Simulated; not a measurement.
**Kick along a soft mode, then relaxed in Rb2NaYF6**

These are results of DFT PBE, scalar-relativistic, plane waves, PAW, not measurements. Cutoff 420 eV, Γ-centred 6×6×6 k-points, Gaussian smearing of 0.05 eV. No spin polarisation. Energies are free energies at this smearing, counted from the undisturbed cell; pressure is positive in compression.

The starting cell (relaxed at this level; it needn't be the usual structure):

```yaml
crystal:
  lattice:
    - [0.00000, 4.50238, 4.50238]
    - [4.50238, 0.00000, 4.50238]
    - [4.50238, 4.50238, 0.00000]
  atoms:
    - { symbol: Rb, position: [0.25000, 0.25000, 0.25000] }
    - { symbol: Rb, position: [0.75000, 0.75000, 0.75000] }
    - { symbol: Na, position: [0.50000, 0.50000, 0.50000] }
    - { symbol: Y, position: [0.00000, 0.00000, 0.00000] }
    - { symbol: F, position: [0.75820, 0.24180, 0.24180] }
    - { symbol: F, position: [0.24180, 0.75820, 0.24180] }
    - { symbol: F, position: [0.24180, 0.75820, 0.75820] }
    - { symbol: F, position: [0.75820, 0.24180, 0.75820] }
    - { symbol: F, position: [0.24180, 0.24180, 0.75820] }
    - { symbol: F, position: [0.75820, 0.75820, 0.24180] }
```

The atoms are moved along a zone-centre mode of 49i cm⁻¹ (Å):

| atom | ux | uy | uz |
| --- | --- | --- | --- |
| Rb1 | 0.000 | 0.000 | 0.000 |
| Rb2 | 0.000 | 0.000 | 0.000 |
| Na3 | 0.000 | 0.000 | 0.000 |
| Y4 | 0.000 | 0.000 | 0.000 |
| F5 | 0.000 | -0.150 | 0.000 |
| F6 | 0.150 | 0.000 | 0.000 |
| F7 | 0.000 | 0.150 | 0.000 |
| F8 | -0.150 | 0.000 | 0.000 |
| F9 | 0.000 | 0.000 | 0.000 |
| F10 | 0.000 | 0.000 | 0.000 |

Cell and atoms are then relaxed.

**Question.** Does the relaxation return to the undisturbed structure?

**Answer.** No. It ends 1.7 meV/atom below it, nearly level but in another symmetry or volume. The final space group reads I4/m (tolerance 0.01 Å) and the volume changes by 0.00 %.

Final structure:

```
CELL_PARAMETERS angstrom
0.00000 4.48929 4.52887
4.48929 0.00000 4.52887
4.48929 4.48929 0.00000
ATOMIC_POSITIONS crystal
Rb 0.25000 0.25000 0.25000
Rb 0.75000 0.75000 0.75000
Na 0.50000 0.50000 0.50000
Y 0.00000 0.00000 0.00000
F 0.72410 0.27590 0.20499
F 0.20499 0.79501 0.27590
F 0.27590 0.72410 0.79501
F 0.79501 0.20499 0.72410
F 0.24090 0.24090 0.75910
F 0.75910 0.75910 0.24090
```

The relaxation, step by step (energy from the first step; small jumps at an unchanged geometry come where the plane waves are selected anew for the new cell):

```
step  ΔE (meV/atom) largest force component (eV/Å) pressure (GPa)
   1            0.0                           0.048           -0.06
   2           -0.2                           0.020            0.06
   3           -0.6                           0.048            0.16
   4           -0.6                           0.045            0.15
   5           -1.0                           0.013            0.03
   6           -1.0                           0.004           -0.06
   7           -1.2                           0.010            0.15
   8           -1.1                           0.001            0.00
   9           -1.1                           0.001            0.00
```

Frames along the relaxation (Å, eV/Å):

```xyz
10
Lattice="0.000 4.502 4.502 4.502 0.000 4.502 4.502 4.502 0.000" Properties=species:S:1:pos:R:3:forces:R:3 pbc="T T T" step=1
Rb    2.251    2.251    2.251    0.000    0.000    0.000
Rb    6.754    6.754    6.754    0.000    0.000    0.000
Na    4.502    4.502    4.502    0.000    0.000    0.000
Y     0.000    0.000    0.000    0.000    0.000    0.000
F     2.177    4.352    4.502   -0.048   -0.017    0.000
F     4.652    2.177    4.502    0.017   -0.048    0.000
F     6.827    4.652    4.502    0.048    0.017    0.000
F     4.352    6.827    4.502   -0.017    0.048    0.000
F     4.502    4.502    2.177    0.000    0.000   -0.013
F     4.502    4.502    6.827    0.000    0.000    0.013
10
Lattice="0.000 4.499 4.505 4.499 0.000 4.505 4.499 4.499 0.000" Properties=species:S:1:pos:R:3:forces:R:3 pbc="T T T" step=2
Rb    2.250    2.250    2.252    0.000    0.000    0.000
Rb    6.749    6.749    6.757    0.000    0.000    0.000
Na    4.499    4.499    4.505    0.000    0.000    0.000
Y     0.000    0.000    0.000    0.000    0.000    0.000
F     2.173    4.339    4.505    0.000   -0.020    0.000
F     4.660    2.173    4.505    0.020    0.000    0.000
F     6.826    4.660    4.505    0.000    0.020    0.000
F     4.339    6.826    4.505   -0.020    0.000    0.000
F     4.499    4.499    2.177    0.000    0.000    0.006
F     4.499    4.499    6.833    0.000    0.000   -0.006
10
Lattice="0.000 4.493 4.514 4.493 0.000 4.514 4.493 4.493 0.000" Properties=species:S:1:pos:R:3:forces:R:3 pbc="T T T" step=3
Rb    2.247    2.247    2.257    0.000    0.000    0.000
Rb    6.740    6.740    6.771    0.000    0.000    0.000
Na    4.493    4.493    4.514    0.000    0.000    0.000
Y     0.000    0.000    0.000    0.000    0.000    0.000
F     2.165    4.275    4.514    0.048   -0.023    0.000
F     4.711    2.165    4.514    0.023    0.048    0.000
F     6.822    4.711    4.514   -0.048    0.023    0.000
F     4.275    6.822    4.514   -0.023   -0.048    0.000
F     4.493    4.493    2.180    0.000    0.000    0.009
F     4.493    4.493    6.849    0.000    0.000   -0.009
10
Lattice="0.000 4.493 4.516 4.493 0.000 4.516 4.493 4.493 0.000" Properties=species:S:1:pos:R:3:forces:R:3 pbc="T T T" step=4
Rb    2.246    2.246    2.258    0.000    0.000    0.000
Rb    6.739    6.739    6.774    0.000    0.000    0.000
Na    4.493    4.493    4.516    0.000    0.000    0.000
Y     0.000    0.000    0.000    0.000    0.000    0.000
F     2.165    4.274    4.516    0.045   -0.023    0.000
F     4.711    2.165    4.516    0.023    0.045    0.000
F     6.820    4.711    4.516   -0.045    0.023    0.000
F     4.274    6.820    4.516   -0.023   -0.045    0.000
F     4.493    4.493    2.180    0.000    0.000    0.010
F     4.493    4.493    6.851    0.000    0.000   -0.010
10
Lattice="0.000 4.491 4.523 4.491 0.000 4.523 4.491 4.491 0.000" Properties=species:S:1:pos:R:3:forces:R:3 pbc="T T T" step=5
Rb    2.246    2.246    2.262    0.000    0.000    0.000
Rb    6.737    6.737    6.785    0.000    0.000    0.000
Na    4.491    4.491    4.523    0.000    0.000    0.000
Y     0.000    0.000    0.000    0.000    0.000    0.000
F     2.163    4.218    4.523    0.009   -0.013    0.000
F     4.765    2.163    4.523    0.013    0.009    0.000
F     6.820    4.765    4.523   -0.009    0.013    0.000
F     4.218    6.820    4.523   -0.013   -0.009    0.000
F     4.491    4.491    2.181    0.000    0.000    0.002
F     4.491    4.491    6.865    0.000    0.000   -0.002
10
Lattice="0.000 4.493 4.528 4.493 0.000 4.528 4.493 4.493 0.000" Properties=species:S:1:pos:R:3:forces:R:3 pbc="T T T" step=6
Rb    2.247    2.247    2.264    0.000    0.000    0.000
Rb    6.740    6.740    6.792    0.000    0.000    0.000
Na    4.493    4.493    4.528    0.000    0.000    0.000
Y     0.000    0.000    0.000    0.000    0.000    0.000
F     2.161    4.188    4.528    0.002   -0.004    0.000
F     4.799    2.161    4.528    0.004    0.002    0.000
F     6.826    4.799    4.528   -0.002    0.004    0.000
F     4.188    6.826    4.528   -0.004   -0.002    0.000
F     4.493    4.493    2.182    0.000    0.000    0.000
F     4.493    4.493    6.873    0.000    0.000    0.000
10
Lattice="0.000 4.481 4.525 4.481 0.000 4.525 4.481 4.481 0.000" Properties=species:S:1:pos:R:3:forces:R:3 pbc="T T T" step=7
Rb    2.241    2.241    2.263    0.000    0.000    0.000
Rb    6.722    6.722    6.788    0.000    0.000    0.000
Na    4.481    4.481    4.525    0.000    0.000    0.000
Y     0.000    0.000    0.000    0.000    0.000    0.000
F     2.156    4.147    4.525   -0.005    0.006    0.000
F     4.815    2.156    4.525   -0.006   -0.005    0.000
F     6.806    4.815    4.525    0.005   -0.006    0.000
F     4.147    6.806    4.525    0.006    0.005    0.000
F     4.481    4.481    2.182    0.000    0.000   -0.010
F     4.481    4.481    6.868    0.000    0.000    0.010
10
Lattice="0.000 4.489 4.529 4.489 0.000 4.529 4.489 4.489 0.000" Properties=species:S:1:pos:R:3:forces:R:3 pbc="T T T" step=8
Rb    2.245    2.245    2.264    0.000    0.000    0.000
Rb    6.734    6.734    6.793    0.000    0.000    0.000
Na    4.489    4.489    4.529    0.000    0.000    0.000
Y     0.000    0.000    0.000    0.000    0.000    0.000
F     2.159    4.171    4.529    0.000    0.000    0.000
F     4.808    2.159    4.529    0.000    0.000    0.000
F     6.820    4.808    4.529    0.000    0.000    0.000
F     4.171    6.820    4.529    0.000    0.000    0.000
F     4.489    4.489    2.182    0.000    0.000    0.001
F     4.489    4.489    6.876    0.000    0.000   -0.001
10
Lattice="0.000 4.489 4.529 4.489 0.000 4.529 4.489 4.489 0.000" Properties=species:S:1:pos:R:3:forces:R:3 pbc="T T T" step=9
Rb    2.245    2.245    2.264    0.000    0.000    0.000
Rb    6.734    6.734    6.793    0.000    0.000    0.000
Na    4.489    4.489    4.529    0.000    0.000    0.000
Y     0.000    0.000    0.000    0.000    0.000    0.000
F     2.159    4.171    4.529    0.000    0.000    0.000
F     4.808    2.159    4.529    0.000    0.000    0.000
F     6.820    4.808    4.529    0.000    0.000    0.000
F     4.171    6.820    4.529    0.000    0.000    0.000
F     4.489    4.489    2.182    0.000    0.000    0.001
F     4.489    4.489    6.876    0.000    0.000   -0.001
```

Cost: 1 run of about 3.1 core-minutes, on Arm Neoverse V1 (shared hosts).